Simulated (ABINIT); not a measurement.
The system is BiO.

```
Bi O
1.0
     1.99990    1.15464    3.12233
    -1.99990    1.15464    3.12233
     0.00000   -2.30928    3.12233
Bi O
1 1
Direct
  0.00727 0.00727 0.00727
  0.26773 0.26773 0.26773
```

The cell comes from a database or a generator and needn't be the stable form of this composition.

```yaml
Program: ABINIT 10.8.3 (patched build)
Task: relaxation of cell and atoms
Functional: PBEsol
Potentials_or_basis: JTH PAW PBE v2.0
Cutoff: 626 eV
k_mesh: 8 × 8 × 8
Occupations: fermi-dirac, width 0.05 eV
Spin: no spin polarisation
```

At the start: pressure -2.9 GPa; volume 21.63 Å³/atom.

Where does the relaxation end?

Over 7 steps the energy falls by 7.3 meV/atom and the volume is 20.87 Å³/atom (-3.5 %); space group R3m (No. 160, to 0.05 Å).

Step by step:
```tsv
step	energy change (eV)	largest force (eV/Å)	pressure (GPa)	volume (Å³)
1	0.0000	0.0356	-2.91	43.26
2	-0.0062	0.0313	-2.24	42.88
3	-0.0144	0.0150	0.14	41.66
4	-0.0145	0.0149	0.00	41.73
5	-0.0145	0.0138	-0.02	41.74
6	-0.0145	0.0036	-0.05	41.75
7	-0.0145	0.0008	-0.02	41.74
```

Final structure:
```
Bi O
1.0
     1.97748    1.14170    3.08107
    -1.97748    1.14170    3.08107
     0.00000   -2.28340    3.08107
Bi O
1 1
Cartesian
  0.0000 0.0000 0.0712
  0.0000 0.0000 2.4707
```

Caveat: the PAW data sets were made with another functional, which shifts forces and pressure a little; an odd number of electrons without spin polarisation forces a metal; a magnetic or distorted state may lie lower.

Timing: the PBEsol cell relaxation behind this (2 atoms in its input) took 6.7 min of wall time on one thread of Arm Neoverse V2. Launch command: `abinit run.abi > log 2>&1`. The host was shared with other jobs.
